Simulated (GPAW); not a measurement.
Runs of GPAW 26.7.0 on Cd. The structure is cubic, space group Im-3m (No. 229). The conventional cell has a = 3.569 Å, b = 3.569 Å, c = 3.569 Å, α = 90.00°, β = 90.00°, γ = 90.00°. Around Cd (site symmetry m-3m) lie 8 Cd at 3.09 Å. This isn't the form of Cd at room conditions, which is hcp.

| level | potentials or basis | eigensolver | gap on the mesh (eV) | pressure (GPa) | relaxed volume (Å³/atom) |
| --- | --- | --- | --- | --- | --- |
| RPBE | the program's PAW data sets (release 1.2.1) made for this functional, pw | - | none | 0.0 | 24.82 |
| LDA | the program's PAW data sets (release 1.2.1) made for this functional, pw | - | none | -0.1 | 20.09 |
| r2SCAN | GPAW PAW data sets (gpaw-data 1.2.1), pw | - | none | 0.0 | 21.84 |
| revPBE | the program's PAW data sets (release 1.2.1) made for this functional, pw | - | none | 0.0 | (a) |
| PBEsol | PAW data sets generated in the run's folder for this functional, pw | - | none | 0.0 | 21.05 |
| BLYP | PAW data sets generated in the run's folder for this functional, pw | davidson | none | 0.0 | (b) |

Alike in all rows: task relaxation of cell and atoms; no spin polarisation; cell relaxed; k mesh 10 × 10 × 10; cutoff (eV) 600; smearing fermi-dirac 0.05 eV.

Q: Estimate the missing entries.

A: (a) 24.34; (b) 27.40.

Caveats: the real-space grid changes only in steps as the cell moves; the PAW data sets were made with another functional, which shifts forces and pressure a little (some runs); the volume moved by over 15 % at a fixed basis, so the end points are rough (some runs).

A k mesh can miss the band edges, and the runs leave out spin-orbit coupling on Cd.

A gap of «none» marks a metal or a gap under the smearing width.

Runs at the PBE level aren't shown here.

Wall-clock times: revPBE cell relaxation, 29 s; RPBE cell relaxation, 30 s; BLYP cell relaxation, 36 s; LDA cell relaxation, 37 s; PBEsol cell relaxation, 38 s; r2SCAN cell relaxation, 2.6 min. They ran on one thread of Arm Neoverse V2. The times give a sense of scale, and aren't a controlled comparison. The hosts were shared, so the times are rough.
